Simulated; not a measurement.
The system is La3AlN.

```xyz
5
Lattice="5.0975 0.0000 0.0000 0.0000 5.0975 0.0000 0.0000 0.0000 5.0975" Properties=species:S:1:pos:R:3 pbc="T T T"
La    2.5488    0.0000    2.5488
La    0.0000    2.5488    2.5488
La    2.5488    2.5488    0.0000
Al    0.0000    0.0000    0.0000
N     2.5488    2.5488    2.5488
```

The cell comes from a database or a generator and needn't be the stable form of this composition.

Base run:

| Property | Result |
| --- | --- |
| Program | unnamed code |
| Functional | r2SCAN |
| Potentials or basis | built-in PAW |
| Cutoff | 500 eV |
| Density cutoff | 2000 eV |
| k mesh | 5 × 5 × 5 |
| Occupations | fermi-dirac, width 0.05 eV |
| Spin | no spin polarisation |

Its results: band gap on the k mesh none (metal or under the smearing width); pressure 0.2 GPa.

Task: After a change of settings the same cell gave: band gap on the k mesh none (metal or under the smearing width); pressure -4.3 GPa. Which change was it?
A. functional from r2SCAN to LDA; cutoff from 500 eV to 420 eV; density cutoff from 2000 eV to 1680 eV
B. functional from r2SCAN to PBEsol; cutoff from 500 eV to 420 eV; density cutoff from 2000 eV to 1680 eV
C. functional from r2SCAN to PBEsol; cutoff from 500 eV to 420 eV; density cutoff from 2000 eV to 1680 eV; spin from no spin polarisation to spin-orbit coupling, no magnetisation; potential files from those of the base run to others of the same set
D. functional from r2SCAN to PBEsol; cutoff from 500 eV to 420 eV; density cutoff from 2000 eV to 1680 eV; hubbard terms from none to La f U = 3 eV; hubbard projectors from none to ortho-atomic (the default)

Result: A.

Caveats: the PAW data sets come from PBE, with cores solved anew for the run's functional, which leaves a small shift of forces and pressure; the magnetic or orbital state may not be the lowest (some runs).

Not every run made on this cell is shown here.

Cost: 14 timed runs behind this (inputs of 5 atoms) needed 2.5 to 86 s of wall time each (median 3.6 s), on 2 threads of various AMD EPYC, Arm Neoverse and Intel Xeon processors, plus one NVIDIA H100 GPU for 2 of the runs. Of these: LDA band structure, 13 s on 2 threads; r2SCAN band structure, 17 s on 2 threads; PBEsol band structure with spin-orbit coupling, 86 s on 2 threads. The times give a sense of scale, and aren't a controlled comparison. The hosts were shared, so the times are rough. The program was a development build.
